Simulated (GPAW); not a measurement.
Runs of GPAW 26.7.0 on TaS2. The structure is trigonal, space group P-3m1 (No. 164). Conventional cell: a = 3.350 Å, b = 3.350 Å, c = 5.860 Å, α = 90.00°, β = 90.00°, γ = 120.00°. Ta (site symmetry -3m) has 6 S at 2.43 Å as nearest neighbours. S (site symmetry 3m) has 3 Ta at 2.43 Å as nearest neighbours. 

```tsv
task	level	potentials or basis	spin	cell	k mesh	optimizer	fmax	max steps	target pressure	band path	gap on the mesh (eV)	pressure (GPa)	largest force (eV/Å)
relaxation of cell and atoms	PBE	GPAW PAW data sets (gpaw-data 1.2.1), pw	off	relaxed to 5 GPa	7 × 7 × 4	BFGS	0.02 eV/Å	40	5 GPa	-	none	5.0	-
band structure	optPBE-vdW	GPAW PAW data sets (gpaw-data 1.2.1), pw	SOC, no magnetisation	as given	7 × 7 × 4	-	-	-	-	GMKGALHA,LM,KH	-	-	1.55
relaxation of cell and atoms	PBE+D3(BJ)	GPAW PAW data sets (gpaw-data 1.2.1), pw	off	relaxed	7 × 7 × 4	BFGS	0.02 eV/Å	40	-	-	none	0.0	-
band structure	LDA	PAW data sets generated in the run's folder for this functional, pw	off	as given	7 × 7 × 4	-	-	-	-	GMKGALHA,LM,KH	-	(a)	0.74
```

Alike in all rows: cutoff (eV) 600; smearing fermi-dirac 0.05 eV.

**Question.** Estimate the missing entries.

**Answer.** (a) 1.3.

Caveats: the real-space grid changes only in steps as the cell moves (some runs); this functional lacks dispersion, which binds the layers, so the pressure and a relaxed spacing across them are unreliable (some runs); spin-orbit coupling was added after a scalar SCF, so levels and gaps hold it while energy, forces, pressure and moments don't (some runs); this program's spin-orbit splittings come out too wide for heavy elements (some runs); the PAW data sets were made with another functional, which shifts forces and pressure a little (some runs); spin-orbit coupling is left out, which moves the levels of the heavy elements (some runs).

A k mesh can miss the band edges, and rows without SOC leave out spin-orbit coupling on Ta.

A gap of «none» marks a metal or a gap under the smearing width.

Wall-clock times with 3 atoms in the input: optPBE-vdW band structure, 50 s; LDA band structure, 51 s; PBE+D3(BJ) cell relaxation, 3.1 min; PBE cell relaxation, 3.5 min. They ran on one thread of AMD EPYC 7B13 (Zen 3). The times give a sense of scale, and aren't a controlled comparison. The hosts were shared with other jobs, which can slow a run.
